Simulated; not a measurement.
# SiO2 (P6_322): settings compared

Aim: see how the results for SiO2 move with the level of theory and the settings. Levels: PBE+D3(BJ), PBE. Tasks: relaxation of cell and atoms, single point.

Program: an electronic-structure code. These are calculated values, not measurements. Logs are shortened: lines on timing, memory, paths and dates and some standing lists are left out, and cuts for length are marked.

## 1. The structure

It takes space group P6_322 (No. 182, hexagonal). Conventional cell: a = 5.069 Å, b = 5.069 Å, c = 8.558 Å, α = 90.00°, β = 90.00°, γ = 120.00°. Si (site symmetry 3) is surrounded by 4 O at 1.60 to 1.61 Å. O (site symmetry 2) has 2 Si at 1.61 Å as nearest neighbours. Around O (site symmetry 32) lie 2 Si at 1.60 Å.

The cell comes from a database or a generator and needn't be the stable form of this composition.

## 2. Relaxation of cell and atoms, PBE+D3(BJ)

File input.yaml:

```yaml
crystal:
  lattice:
    - [5.0690738885, 0.0, 0.0]
    - [-2.5345369442, 4.3899467611, 0.0]
    - [0.0, 0.0, 8.55848854]
  atoms:
    - { symbol: Si, position: [0.3333333333, 0.6666666667, 0.4371258] }
    - { symbol: Si, position: [0.3333333333, 0.6666666667, 0.0628742] }
    - { symbol: Si, position: [0.6666666667, 0.3333333333, 0.5628742] }
    - { symbol: Si, position: [0.6666666667, 0.3333333333, 0.9371258] }
    - { symbol: O, position: [0.421258745, 0.0, 0.0] }
    - { symbol: O, position: [0.3333333333, 0.6666666667, 0.25] }
    - { symbol: O, position: [0.6666666667, 0.3333333333, 0.75] }
    - { symbol: O, position: [0.0, 0.578741255, 0.5] }
    - { symbol: O, position: [0.578741255, 0.578741255, 0.0] }
    - { symbol: O, position: [0.578741255, 0.0, 0.5] }
    - { symbol: O, position: [0.421258745, 0.421258745, 0.5] }
    - { symbol: O, position: [0.0, 0.421258745, 0.0] }
hamiltonian:
  xc: pbe
  pseudopotentials: { kind: paw }
  dispersion: d3bj
kpoints:
  mp_grid: { grid: [6, 6, 3] }
scf:
  occupations: { method: fermi_dirac, width: 0.05 }
output:
  forces: true
  stress: true
  eigenvalues: true
relax:
  f_tol: 0.01
  max_steps: 40
  cell: { stress_tol: 0.05 }
```

Potentials or basis: built-in PAW.

Command:

```console
> dft run input.yaml --threads 4 --pin off --max-ram 11264MiB --backend cpu --events-out ev --progress --plain --runs-dir out
```

The program printed:

```text
Warning: RAYON_NUM_THREADS=4 ignored (pool sized by the plan → 4); use --threads N
Engine: dft, aarch64-unknown-linux-gnu
Pseudopotentials: kind: paw
Pseudopotential: Si, paw, valence charge 4, recommended cutoff 420 eV (normal), Si.paw
Pseudopotential: O, paw, valence charge 6, recommended cutoff 420 eV (normal), O.paw
Functional definition: PBE
  parameter kappa = 0.804
  parameter beta = 0.06672455060314922
  exchange = pbe_x(kappa = kappa, mu = beta*pi^2/3)
  correlation = pbe_c(beta = beta)
Crystal: 12 atoms, lattice volume = 190.452 Å³
Basis set: ecut = 420 eV, 3755 PW (Γ), exchange–correlation on 72×72×120 points (8 copies of the dense FFT grid, shifted against one another)
Bands: 44, of which v1, the nominal top of the filled ones, is band 32 counted from 1 (31 counted from 0)
Symmetry: 12 space group operations
Space group: P6322 (ITA 182), of the structure as read, at distance tolerance 5.8e-5 Å
k-points: 14 of 108 (time reversal used)
Non-local potential: Si, projectors of the file, l = 0: 2, l = 1: 2, l = 2: 2
Non-local potential: O, projectors of the file, l = 0: 2, l = 1: 2, l = 2: 1
PAW form: soft (Blöchl's): semilocal exchange-correlation on the pseudo side does not see the compensation charge
PAW one-centre angular grid: Si, 110 points (default); XC on 64 Gauss nodes
PAW one-centre angular grid: O, 110 points (default); XC on 64 Gauss nodes
Initial density: superposition of atomic densities (neutral atoms: chi_scale 0, normalization atom), corrected by the library's trained network
Initial wavefunctions: pseudopotential atomic-orbital guess
Functional: x = pbe(κ = 0.804, μ = 0.2195149727645171), c = pbe(β = 0.06672455060314922)
SCF iter   1: F=—  HF=-7097.573115 eV  |F-HF|=—  |Δ(HF+E_count)|=         —  Δρ=1.15e-3  dr2=1.49e-3  ethr=1.77e-3  ⟨swp⟩=7.3  Hψ=3295  notcnv=0  defer=22
preconditioner: auto → Resta (q_TF=auto, 2.275 Å⁻¹)  ε∞=2.7  [insulator: Δε(μ)=5.594 eV  Ē_g=16.590 eV  σ=0.050 eV  W_gap=1.00  n_scr=36 (ndim 8)  ℏωp=21.5 eV  f_vac=0.290  D(μ)=0.00/eV (n_scr^D=0)  ε∞_Penn≈2.7]
SCF iter   2: F=—  HF=-7097.575419 eV  |F-HF|=—  |Δ(HF+E_count)|=   2.30e-3  Δρ=4.77e-4  dr2=1.38e-4  ethr=2.32e-6  ⟨swp⟩=2.0  Hψ=1161  notcnv=0  defer=33
SCF iter   3: F=—  HF=-7097.575958 eV  |F-HF|=—  |Δ(HF+E_count)|=   5.39e-4  Δρ=2.26e-4  dr2=3.53e-5  ethr=2.15e-7  ⟨swp⟩=2.0  Hψ=888  notcnv=0  defer=33
SCF iter   4: F=—  HF=-7097.575663 eV  |F-HF|=—  |Δ(HF+E_count)|=   2.95e-4  Δρ=2.74e-5  dr2=9.46e-7  ethr=5.51e-8  ⟨swp⟩=2.0  Hψ=987  notcnv=0  defer=33
SCF iter   5: F=—  HF=-7097.575664 eV  |F-HF|=—  |Δ(HF+E_count)|=   7.35e-7  Δρ=8.52e-6  dr2=1.29e-7  ethr=1.48e-9  ⟨swp⟩=2.0  Hψ=855  notcnv=0  defer=33
SCF iter   6: F=-7097.575664 eV  HF=-7097.575664 eV  |F-HF|=7.01e-8  |Δ(HF+E_count)|=   8.42e-8  Δρ=7.58e-6  dr2=8.19e-8  ethr=1.56e-10  ⟨swp⟩=13.1  Hψ=3233  notcnv=0
SCF 1 converged in 6 iterations: F = -7097.575664 eV  dr2 = 8.19e-8
relax step   1: F+E_penalty+E_count = -7097.57566352 eV  Δ(F+E_penalty+E_count) = +0.000e0 eV  max|allowed force component| = 2.564e-1 eV/Å  Δτ_max = 0.0000 Å  P = +2.889 GPa  Ω = 190.452 Å³  (6 SCF iters, dr2 threshold 1.00e-7 eV, accepted)
Crystal: 12 atoms, lattice volume = 191.890 Å³
Basis set: ecut = 420 eV, 3791 PW (Γ), exchange–correlation on 72×72×120 points (8 copies of the dense FFT grid, shifted against one another)
Initial density: handed on by an earlier stage of this run
Initial wavefunctions: those handed on with the density
iter 1 solved again at ethr=1.01e-5 eV; its pass at ethr=3.10e-3 eV (dr2=6.48e-3 eV) is discarded
SCF iter   1: F=—  HF=-7097.597224 eV  |F-HF|=—  |Δ(HF+E_count)|=         —  Δρ=1.81e-3  dr2=5.76e-3  ethr=1.01e-5  ⟨swp⟩=2.3  Hψ=2105  notcnv=0
preconditioner: auto → Resta (q_TF=auto, 2.272 Å⁻¹)  ε∞=2.7  [insulator: Δε(μ)=5.543 eV  Ē_g=16.505 eV  σ=0.050 eV  W_gap=1.00  n_scr=36 (ndim 8)  ℏωp=21.4 eV  f_vac=0.291  D(μ)=0.00/eV (n_scr^D=0)  ε∞_Penn≈2.7]
SCF iter   2: F=—  HF=-7097.595375 eV  |F-HF|=—  |Δ(HF+E_count)|=   1.85e-3  Δρ=5.59e-4  dr2=5.84e-4  ethr=9.01e-6  ⟨swp⟩=2.0  Hψ=952  notcnv=0
SCF iter   3: F=—  HF=-7097.594659 eV  |F-HF|=—  |Δ(HF+E_count)|=   7.16e-4  Δρ=2.37e-4  dr2=1.63e-4  ethr=9.12e-7  ⟨swp⟩=2.0  Hψ=985  notcnv=0
SCF iter   4: F=—  HF=-7097.594587 eV  |F-HF|=—  |Δ(HF+E_count)|=   7.21e-5  Δρ=3.93e-5  dr2=4.83e-6  ethr=2.55e-7  ⟨swp⟩=3.0  Hψ=1248  notcnv=0
SCF iter   5: F=-7097.594584 eV  HF=-7097.594584 eV  |F-HF|=2.87e-7  |Δ(HF+E_count)|=   2.61e-6  Δρ=1.22e-5  dr2=2.80e-7  ethr=1.87e-9  ⟨swp⟩=9.4  Hψ=3138  notcnv=0
SCF 2 converged in 5 iterations: F = -7097.594584 eV  dr2 = 2.80e-7
relax step   2: F+E_penalty+E_count = -7097.59458411 eV  Δ(F+E_penalty+E_count) = -1.892e-2 eV  max|allowed force component| = 1.776e-1 eV/Å  Δτ_max = 0.0027 Å  P = +1.513 GPa  Ω = 191.890 Å³  energy of the carried Pulay correction = -4.372e-3 eV  (5 SCF iters, dr2 threshold 1.20e-6 eV, accepted)
Crystal: 12 atoms, lattice volume = 193.391 Å³
[... 70 lines left out ...]
iter 1 solved again at ethr=1.14e-7 eV; its pass at ethr=3.10e-3 eV (dr2=7.29e-5 eV) is discarded
SCF iter   1: F=—  HF=-7097.637729 eV  |F-HF|=—  |Δ(HF+E_count)|=         —  Δρ=3.10e-5  dr2=2.65e-7  ethr=1.14e-7  ⟨swp⟩=4.0  Hψ=5053  notcnv=0
preconditioner: auto → Resta (q_TF=auto, 2.281 Å⁻¹)  ε∞=2.7  [insulator: Δε(μ)=5.531 eV  Ē_g=16.461 eV  σ=0.050 eV  W_gap=1.00  n_scr=36 (ndim 8)  ℏωp=21.7 eV  f_vac=0.270  D(μ)=0.00/eV (n_scr^D=0)  ε∞_Penn≈2.7]
SCF iter   2: F=—  HF=-7097.637176 eV  |F-HF|=—  |Δ(HF+E_count)|=   5.53e-4  Δρ=1.47e-5  dr2=6.50e-8  ethr=4.14e-10  ⟨swp⟩=3.0  Hψ=1191  notcnv=0
SCF iter   3: F=—  HF=-7097.637176 eV  |F-HF|=—  |Δ(HF+E_count)|=   1.08e-7  Δρ=5.48e-6  dr2=7.57e-9  ethr=1.02e-10  ⟨swp⟩=2.2  Hψ=1042  notcnv=0
SCF iter   4: F=—  HF=-7097.637176 eV  |F-HF|=—  |Δ(HF+E_count)|=   1.93e-8  Δρ=6.92e-7  dr2=5.91e-10  ethr=1.18e-11  ⟨swp⟩=2.0  Hψ=1064  notcnv=0
SCF iter   5: F=-7097.637176 eV  HF=-7097.637176 eV  |F-HF|=1.46e-11  |Δ(HF+E_count)|=  7.64e-11  Δρ=2.28e-7  dr2=7.25e-11  ethr=1.00e-12  ⟨swp⟩=8.1  Hψ=2677  notcnv=0
SCF 9 converged in 5 iterations: F = -7097.637176 eV  dr2 = 7.25e-11
relax step   9: F+E_penalty+E_count = -7097.63717607 eV  Δ(F+E_penalty+E_count) = +2.012e-3 eV  max|allowed force component| = 1.265e-3 eV/Å  Δτ_max = 0.0000 Å  P = -0.017 GPa  Ω = 187.627 Å³  stress off target by 1.94e-2 GPa  SCF on the basis re-selected at this cell (its energy is not comparable with the rows above)  (5 SCF iters)
basis re-selected at this cell: Δ(F+E_penalty+E_count) = +2.012e-3 eV, ΔP = -0.010 GPa vs the last step (what re-selecting the basis moved, of the pressure what is left beyond the Pulay correction that the steps carried, after the strain that the cell walked since its last selection, with what the two solves' SCF thresholds leave and, on support functions, any second-order correction that the steps lacked; it is no measure of the basis error at this ecutwfc). This SCF's stress stands 1.94e-2 GPa from its target on what of the cell is left free (relax.cell.stress_tol is 5.00e-2 GPa) and its largest allowed force component is 1.26e-3 eV/Å (relax.f_tol is 1.00e-2 eV/Å): within both
SCF converged after 5 iterations
Free energy (F): -7097.637176 eV
Harris-Foulkes:  -7097.637176 eV  (|F-HF|=1.46e-11)
Internal energy: -7097.637176 eV  (E = F + TS)
E sigma→0 (E₀):  -7097.637176 eV
Fermi energy:    3.557695 eV
--- Per-component energies (eV) ---
  E_band       = -396.114023
  E_kinetic    = 1607.722666
  E_local      = -4849.849033  (includes V_loc(G=0)·N_el)
  E_nonlocal   = 479.886062
  E_hartree    = 1809.693140
  E_xc         = -815.941830
  E_vxc        = -946.904016  (∫ρ·V_xc dr)
  E_paw        = -3324.971214  (= ΣΔE_a)
  E_vpaw       = -306.376766  (= ΣTr[D̂ρ^β])
  E_aug_tail   = 0.020864  (compensation charges beyond the density's cutoff)
  E_ewald      = -2002.884553
  E_disp       = -1.313276  (pairwise vdW)
  E_smearing   = -0.000000  (= −TS)
  E_closure    = -0.000000  (closes the sum)
  Σ components = -7097.637176   (vs F -7097.637176, Δ=0.00e0)
--- Forces (eV/Å), atoms counted from 1 ---
  atom   1  Si     0.00000000     0.00000000    -0.00126466
  atom   2  Si     0.00000000     0.00000000     0.00126466
  atom   3  Si    -0.00000000    -0.00000000     0.00126466
  atom   4  Si    -0.00000000    -0.00000000    -0.00126466
  atom   5  O     -0.00087190     0.00000000     0.00000000
  atom   6  O      0.00000000     0.00000000     0.00000000
  atom   7  O     -0.00000000    -0.00000000    -0.00000000
  atom   8  O     -0.00043595     0.00075508     0.00000000
  atom   9  O      0.00043595     0.00075508     0.00000000
  atom  10  O      0.00087190    -0.00000000     0.00000000
  atom  11  O     -0.00043595    -0.00075508    -0.00000000
  atom  12  O      0.00043595    -0.00075508    -0.00000000
  max |Σ_I F_I| component: 4.82e-18 eV/Å
--- Stress (GPa, compression-positive) ---
       -0.019388       0.000000       0.000000
        0.000000      -0.019388       0.000000
       -0.000000       0.000000      -0.012845
  P = ⅓ Tr σ = -0.0172 GPa (-0.172 kbar)
--- Band table (eV; the first three rows and the last of 14) ---
  k-point 0: bands = ["-18.6298", "-18.2359", "-17.2425", "-16.6122", "-16.5844", "-16.5844", "-16.5749", "-16.5749", "-8.8217", "-7.5308", "-5.8020", "-4.9693", "-4.9382", "-4.9382", "-4.7815", "-4.7815", "-2.2629", "-1.8004", "-1.8004", "-1.4427", "-1.4427", "-1.2211", "-1.1229", "-1.1229", "-1.0540", "-1.0540", "-0.3280", "-0.2543", "-0.0209", "-0.0209", "0.6716", "0.6716", "6.2548", "8.4154", "9.0778", "9.6598", "10.2111", "10.2111", "10.6474", "10.7948", "10.7948", "11.4173", "12.5996", "12.5996"]
  k-point 1: bands = ["-18.5550", "-18.3671", "-17.0552", "-16.7492", "-16.5837", "-16.5804", "-16.5789", "-16.5756", "-8.5652", "-7.9513", "-5.4897", "-5.1059", "-4.9824", "-4.9075", "-4.8121", "-4.7300", "-2.0276", "-1.7732", "-1.7025", "-1.5935", "-1.5456", "-1.5102", "-1.0890", "-1.0847", "-1.0603", "-1.0602", "-0.3022", "-0.2678", "-0.0450", "0.3035", "0.3847", "0.7242", "6.6358", "7.5525", "9.8609", "9.8617", "10.0161", "10.1069", "10.4955", "10.8721", "10.9977", "11.6022", "12.0265", "12.6204"]
  k-point 2: bands = ["-18.5557", "-18.1542", "-17.3282", "-16.6996", "-16.6152", "-16.6003", "-16.5930", "-16.5822", "-8.6440", "-7.3612", "-6.0336", "-5.0388", "-4.9644", "-4.8064", "-4.6851", "-4.6588", "-2.2643", "-1.8893", "-1.8075", "-1.5555", "-1.4451", "-1.3021", "-1.2179", "-1.1775", "-0.9894", "-0.9830", "-0.4577", "-0.2828", "-0.0341", "0.0094", "0.5425", "0.6633", "6.6284", "8.7799", "9.2056", "9.6265", "10.1282", "10.2710", "10.5746", "10.7599", "11.0321", "11.4716", "11.8181", "12.3120"]
  k-point 13: bands = ["-17.9670", "-17.9662", "-17.4962", "-17.4947", "-16.6375", "-16.6313", "-16.6200", "-16.6191", "-7.3893", "-7.3698", "-6.0997", "-6.0543", "-4.6021", "-4.5800", "-4.4359", "-4.2837", "-2.4024", "-2.2859", "-2.1259", "-2.0958", "-1.4484", "-1.4448", "-1.4198", "-1.1501", "-0.6986", "-0.6235", "-0.4547", "-0.4255", "-0.0548", "-0.0389", "0.0783", "0.4042", "9.0469", "9.2338", "9.6160", "9.7368", "9.7406", "9.7818", "10.4210", "10.7494", "11.0492", "11.1779", "11.3246", "11.5858"]
--- Relaxed structure (7 steps of the walk, 7 accepted, 2 SCFs on fresh bases) ---
  F+E_penalty+E_count = -7097.63717607 eV   max|allowed force component| = 1.265e-3 eV/Å   (the final SCF, on the basis selected at the relaxed cell)
  cell:  # Å, volume = 187.6271 Å³
    - [5.014621278824327, -2.855746640432613e-11, -2.1697131448120675e-30]
    - [-2.5073106393874323, 4.3427894178341555, 3.299374464056516e-19]
    - [-7.16224629773161e-35, 6.432346467141104e-19, 8.615662411468554]
  atoms:
    - { symbol: Si, position: [0.33333333333333326, 0.6666666666666665, 0.43703200225925765] }
    - { symbol: Si, position: [0.33333333333333326, 0.6666666666666665, 0.06296799774074233] }
    - { symbol: Si, position: [0.6666666666666666, 0.33333333333333326, 0.5629679977407422] }
    - { symbol: Si, position: [0.6666666666666666, 0.33333333333333326, 0.9370320022592573] }
    - { symbol: O, position: [0.40112737745185534, -7.946620004050286e-19, -1.715478657383105e-21] }
    - { symbol: O, position: [0.33333333333333326, 0.6666666666666665, 0.24999999999999994] }
    - { symbol: O, position: [0.6666666666666666, 0.33333333333333326, 0.7499999999999999] }
    - { symbol: O, position: [-1.110593313502202e-16, 0.5988726225481443, 0.4999999999999999] }
    - { symbol: O, position: [0.5988726225481444, 0.5988726225481446, -1.9278632942970872e-19] }
    - { symbol: O, position: [0.5988726225481446, 4.488985709845601e-19, 0.4999999999999999] }
    - { symbol: O, position: [0.4011273774518552, 0.40112737745185534, 0.4999999999999999] }
    - { symbol: O, position: [-5.551115123125783e-17, 0.4011273774518553, 1.8935537211871157e-19] }
```

Wall time 26 s (4 threads of Arm Neoverse V1, shared host); peak memory 0.52 GiB.

What came out:

| Item | Value |
| --- | --- |
| Free energy | -7097.6372 eV |
| Relaxed volume | 15.64 Å³/atom |
| Relaxed cell | a = 5.015 Å, b = 5.015 Å, c = 8.616 Å, α = 90.00°, β = 90.00°, γ = 120.00° |
| Space group after relaxing (to 0.05 Å) | P6_322 (No. 182) |
| Energy gained by relaxing | 5.1 meV/atom |
| Ionic steps | 9 |
| Pressure after relaxing | 0.0 GPa |
| Band gap on the k mesh | 5.53 eV, indirect (least direct gap 5.58 eV) |

The path:
```
step  energy change (eV)  largest force (eV/Å)  volume (Å³)
   1              0.0000                0.2564       190.45
   2             -0.0189                0.1776       191.89
   3             -0.0271                0.0790       193.39
   4             -0.0304                0.0614       193.27
   5             -0.0529                0.0410       190.76
   6             -0.0669                0.0057       188.21
   7             -0.0615                0.0052       188.21
   8             -0.0635                0.0014       187.63
   9             -0.0615                0.0013       187.63
```

Final structure:
```yaml
crystal:
  lattice:
    - [5.01462, 0.00000, 0.00000]
    - [-2.50731, 4.34279, 0.00000]
    - [0.00000, 0.00000, 8.61566]
  atoms:
    - { symbol: Si, position: [0.33333, 0.66667, 0.43703] }
    - { symbol: Si, position: [0.33333, 0.66667, 0.06297] }
    - { symbol: Si, position: [0.66667, 0.33333, 0.56297] }
    - { symbol: Si, position: [0.66667, 0.33333, 0.93703] }
    - { symbol: O, position: [0.40113, 0.00000, 0.00000] }
    - { symbol: O, position: [0.33333, 0.66667, 0.25000] }
    - { symbol: O, position: [0.66667, 0.33333, 0.75000] }
    - { symbol: O, position: [0.00000, 0.59887, 0.50000] }
    - { symbol: O, position: [0.59887, 0.59887, 0.00000] }
    - { symbol: O, position: [0.59887, 0.00000, 0.50000] }
    - { symbol: O, position: [0.40113, 0.40113, 0.50000] }
    - { symbol: O, position: [0.00000, 0.40113, 0.00000] }
```

Levels at points of the mesh, in eV from the valence-band top:
```csv
k point,band 29,band 30,band 31,band 32,band 33,band 34,band 35,band 36
"(0.00, 0.00, 0.00)",-0.75,-0.75,-0.05,-0.05,5.53,7.69,8.35,8.94
"(0.00, -0.50, 0.00)",-0.90,-0.71,-0.61,-0.04,7.75,8.42,8.91,9.15
```

Caveat: odd divisions of the mesh miss points on the zone boundary, where band edges often lie, so the gap on the mesh can be too wide; the plane-wave basis is chosen anew once the cell has moved, so the energies of steps on either side of that aren't comparable; the pressure holds a Pulay correction of +0.5 GPa for the finite cutoff. PBE gaps usually lie below the measured ones, often by a third to a half.

## 3. Single point, PBE

Edit input.yaml of step 2 so:

```diff
@@ -21,3 +21,2 @@
   pseudopotentials: { kind: paw }
-  dispersion: d3bj
 kpoints:
@@ -26,2 +25,4 @@
   occupations: { method: fermi_dirac, width: 0.05 }
+basis:
+  ecutwfc: "600 eV"
 output:
@@ -30,5 +31,5 @@
   eigenvalues: true
-relax:
-  f_tol: 0.01
-  max_steps: 40
-  cell: { stress_tol: 0.05 }
+  write_density: true
+  write_potential: true
+  elf: true
+  volumetric_format: npy
```

Potentials or basis: built-in PAW.

Command:

```console
> dft run input.yaml --threads 4 --pin off --max-ram 11264MiB --backend cpu --events-out ev --progress --plain --runs-dir out
```

Run time: 5.5 s. Hardware: 4 threads of Arm Neoverse V1, shared host; peak memory 0.69 GiB.

The run converged. Its results:

```yaml
Free_energy: -7096.3333 eV
Pressure: 4.1 GPa
Largest_force: 0.253 eV/Å
Band_gap_on_the_k_mesh: 5.61 eV, indirect (least direct gap 5.63 eV)
```

Forces in eV/Å, atoms in the order of the input:
```
Si   0.000  0.000  0.027
Si   0.000  0.000 -0.027
Si   0.000  0.000 -0.027
Si   0.000  0.000  0.027
O   -0.253  0.000  0.000
O    0.000  0.000  0.000
O    0.000  0.000  0.000
O   -0.126  0.219  0.000
O    0.126  0.219  0.000
O    0.253  0.000  0.000
O   -0.126 -0.219  0.000
O    0.126 -0.219  0.000
```

Levels at points of the mesh, in eV from the valence-band top:
| k point | band 30 | band 31 | band 32 | band 33 | band 34 | band 35 |
| --- | --- | --- | --- | --- | --- | --- |
| (0.00, 0.00, 0.00) | -0.63 | -0.02 | -0.02 | 5.61 | 7.86 | 8.33 |
| (0.00, -0.50, 0.00) | -0.73 | -0.60 | 0.00 | 7.86 | 8.29 | 8.87 |

Caveat: odd divisions of the mesh miss points on the zone boundary, where band edges often lie, so the gap on the mesh can be too wide.

## 4. Single point, PBE

Edit input.yaml of step 3 so:

```diff
@@ -22,7 +22,5 @@
 kpoints:
-  mp_grid: { grid: [6, 6, 3] }
+  mp_grid: { grid: [11, 11, 6] }
 scf:
   occupations: { method: fermi_dirac, width: 0.05 }
-basis:
-  ecutwfc: "600 eV"
 output:
@@ -31,5 +29 @@
   eigenvalues: true
-  write_density: true
-  write_potential: true
-  elf: true
-  volumetric_format: npy
```

Command:

```console
> dft run input.yaml --threads 4 --pin off --max-ram 11264MiB --backend cpu --events-out ev --progress --plain --runs-dir out
```

Run time: 9.3 s. Hardware: 4 threads of Arm Neoverse V1, shared host; peak memory 0.7 GiB.

Results (log left out):

```
Free energy            : -7096.2868 eV
Pressure               : 4.1 GPa
Largest force          : 0.252 eV/Å
Band gap on the k mesh : 5.57 eV, indirect (least direct gap 5.63 eV)
```

Forces in eV/Å, atoms in the order of the input:
```
Si   0.000  0.000  0.027
Si   0.000  0.000 -0.027
Si   0.000  0.000 -0.027
Si   0.000  0.000  0.027
O   -0.252  0.000  0.000
O    0.000  0.000  0.000
O    0.000  0.000  0.000
O   -0.126  0.219  0.000
O    0.126  0.219  0.000
O    0.252  0.000  0.000
O   -0.126 -0.219  0.000
O    0.126 -0.219  0.000
```

Levels at points of the mesh, in eV from the valence-band top:
| k point | band 29 | band 30 | band 31 | band 32 | band 33 | band 34 | band 35 | band 36 |
| --- | --- | --- | --- | --- | --- | --- | --- | --- |
| (0.00, 0.00, 0.00) | -0.72 | -0.67 | -0.06 | -0.06 | 5.57 | 7.82 | 8.29 | 8.86 |
| (0.00, 0.00, -0.50) | -0.64 | -0.64 | -0.22 | -0.22 | 6.36 | 6.36 | 9.25 | 9.25 |

Caveat: odd divisions of the mesh miss points on the zone boundary, where band edges often lie, so the gap on the mesh can be too wide; the pressure holds a Pulay correction of +0.5 GPa for the finite cutoff. A k mesh can miss the band edges.

## 5. Overview

```csv
task,level,cell,k mesh,cutoff (eV),gap on the mesh (eV),pressure (GPa),largest force (eV/Å)
relaxation of cell and atoms,PBE+D3(BJ),relaxed,6 × 6 × 3,420,5.53,0.0,-
single point,PBE,as given,6 × 6 × 3,600,5.61,4.1,0.25
single point,PBE,as given,11 × 11 × 6,420,5.57,4.1,0.25
```

Alike in all rows: potentials or basis built-in PAW; no spin polarisation; smearing fermi-dirac 0.05 eV.

Caveats: odd divisions of the mesh miss points on the zone boundary, where band edges often lie, so the gap on the mesh can be too wide; the plane-wave basis is chosen anew once the cell has moved, so the energies of steps on either side of that aren't comparable (some runs).

Absolute energies hang on the potentials; compare differences alone.
